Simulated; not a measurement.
# Calculated quadrupolar parameters for SbH6N2F5

The cell is a refined structure from the COD whose atoms were relaxed with PBE, the cell held.

Space group Pnma (No. 62); a = 5.6490, b = 12.8800, c = 7.0390 Å.

| site | Wyckoff | site symmetry | x | y | z |
| --- | --- | --- | --- | --- | --- |
| Sb | 4c | .m. | 0.0894 | 0.2500 | 0.9791 |
| H5 | 8d | 1 | 0.2543 | 0.9867 | 0.5168 |
| H13 | 8d | 1 | 0.0988 | 0.0916 | 0.5881 |
| H21 | 8d | 1 | 0.1020 | 0.0624 | 0.3462 |
| N | 8d | 1 | 0.1027 | 0.0323 | 0.4873 |
| F37 | 4c | .m. | 0.4046 | 0.2500 | 0.0991 |
| F41 | 8d | 1 | 0.2425 | 0.3513 | 0.7860 |
| F49 | 8d | 1 | 0.0706 | 0.0901 | 0.1296 |

One atom of each set is listed.

Level of theory: DFT, r2SCAN, plane waves and PAW, scalar-relativistic, 500 eV cutoff, Γ-centred 4×2×3 k-points, Fermi–Dirac smearing 0.02 eV.

C_Q = eQV_zz/h, which is 24.18 MHz for Q = 1 b and V_zz = 10²¹ V/m²; η = (V_xx − V_yy)/V_zz.

¹²³Sb: I = 7/2, Q = -692.0 mb; 2H: I = 1, Q = 2.858 mb; 14N: I = 1, Q = 20.44 mb. Q values from Pyykkö, Mol. Phys. 116, 1328 (2018).

**Question.** Which values are expected at the nuclei?

**Answer.** 

| site | atoms | first shell | V_zz (10²¹ V/m²) | η | C_Q (MHz) |
| --- | --- | --- | --- | --- | --- |
| Sb | 4 | 3 F at 1.97–2.07 Å; also 2 F at 2.32 Å | -30.9 | 0.07 | 516 |
| H5 | 8 | 1 N at 1.06 Å; also 1 F at 1.61 Å, 1 N at 2.03 Å | 1.95 | 0.12 | 0.135 |
| H13 | 8 | 1 N at 1.04 Å; also 1 F at 1.77 Å, 1 N at 2.03 Å | 2.47 | 0.12 | 0.171 |
| H21 | 8 | 1 N at 1.07 Å; also 1 F at 1.58 Å, 1 N at 2.05 Å | 1.77 | 0.13 | 0.123 |
| N | 8 | 3 H at 1.04–1.07 Å, 1 N at 1.44 Å; also 3 H at 2.03–2.05 Å | 8.52 | 0.11 | 4.21 |
| F37 | 4 | 1 Sb at 1.97 Å | 12.97 | 0.09 | – |
| F41 | 8 | 1 Sb at 2.07 Å; also 1 H at 1.77 Å | 9.55 | 0.23 | – |
| F49 | 8 | 1 Sb at 2.32 Å; also 4 H at 1.58–2.68 Å | 4.59 | 0.69 | – |

The structure holds N–N bonds (1.44 Å). At H5, H13 and H21 V_zz points along its bond to N (within 4°) in each case. At F37, F41 and F49 V_zz points along its bond to Sb (within 12°) in each case.

F has no stable isotope with a ground-state quadrupole moment in the table, so no C_Q is given.

The largest force is 0.6 eV/Å, so the atoms aren't at the calculated equilibrium and relaxing them would move these values. Without spin–orbit coupling (the program notes it for Sb) the gradients can shift by some per cent, and by up to a factor of two, as the program warns. With these PAW files V_zz is typically within 2 to 3 % of all-electron values, but misses above 10 % occur on Sb. The lattice is static: at room temperature NH₃ may turn and average the couplings of its hydrogen. The entry's hydrogen positions were far off; the other atoms hardly move on relaxation.

The run took 4.1 min of wall time (4.1 min of CPU time) and 2.4 GiB at its peak, on 1 thread of Arm Neoverse V2 (aarch64; 8 cores open to the job, memory cap 3.0 GiB, no GPU), a shared host with a load of 0.4 a core.
